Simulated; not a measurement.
MoP:

```
Mo P
1.0
     3.22300    0.00000    0.00000
    -1.61150    2.79120    0.00000
     0.00000    0.00000    3.19100
Mo P
1 1
Direct
  0.99867 0.98552 0.00335
  0.32294 0.65956 0.49767
```

The cell isn't the ideal one: atoms moved at random.

| Item | Value |
| --- | --- |
| Program | unnamed code |
| Task | relaxation of cell and atoms |
| Functional | revPBE |
| Potentials or basis | all-electron LAPW, scalar-relativistic |
| Basis error allowed | 0.0005 eV/atom |
| k mesh | 10 × 10 × 8 |
| Occupations | cold, width 0.01 eV |
| Spin | no spin polarisation |
| Hubbard terms | Mo d U = 5.3 eV |

At the start: volume 14.35 Å³/atom.

Q: How do energy, volume and symmetry change on relaxing?

A: Over 5 steps the energy falls by 10.4 meV/atom and the volume is 14.54 Å³/atom (+1.3 %); space group P-6m2 (No. 187, to 0.05 Å).

The path:
| step | energy change (eV) | largest force (eV/Å) | volume (Å³) |
| --- | --- | --- | --- |
| 1 | 0.0000 | 0.6805 | 28.71 |
| 2 | -0.0188 | 0.1409 | 29.12 |
| 3 | -0.0206 | 0.0289 | 29.14 |
| 4 | -0.0208 | 0.0013 | 29.09 |
| 5 | -0.0208 | 0.0014 | 29.09 |

Final structure:
```
Mo P
1.0
     3.23006   -0.00074    0.00003
    -1.61567    2.80142   -0.00003
     0.00002   -0.00002    3.21508
Mo P
1 1
Direct
  0.99423 0.98945 0.00051
  0.32738 0.65563 0.50051
```

Caveat: U is the effective U less J, on atomic orbitals that reach past the spheres; U without spin polarisation on a metal has little footing; the U is typed as a test and isn't derived for this compound.

The revPBE+U cell relaxation behind this (2 atoms in its input) needed 18 min on one thread of AMD EPYC 7R43 (Zen 3), with a peak memory of 1.2 GiB. The command was `dft run input.yaml --threads 1 --pin off --max-ram 2560MiB --backend cpu --events-out ev --progress --plain --runs-dir out`. The host was shared, and the program was a development build.
